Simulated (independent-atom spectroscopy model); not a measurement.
# Neutron scattering length density of Sr₄LiB₃N₆

Material: Sr₄LiB₃N₆, density 3.797 g/cm³ (from a cell in the Crystallography Open Database). Computed from tabulated neutron scattering lengths and cross sections; absorption goes as the wavelength, and magnetic scattering is left out.

Input settings:

```yaml
task: "neutron"
elements: ["Sr", "Li", "B", "N"]
counts: [4, 1, 3, 6]
density: 3.797   # g/cm^3
wavelength: 2.36   # A
hydrogen: "none present"
```

Wavelength 2.36 Å.

| Item | Value |
| --- | --- |
| Scattering length density | 4.74 × 10⁻⁶ Å⁻² |
| Absorption coefficient | 15.1 cm⁻¹ |
| Incoherent coefficient | 0.0447 cm⁻¹ |
| N × coherent cross section (no crystal structure) | 0.492 cm⁻¹ |
| 1/e length, absorption and incoherent | 0.659 mm |
| X-ray scattering length density at Cu Kα (rₑNΣf₁, Henke) | 28.7 × 10⁻⁶ Å⁻² |
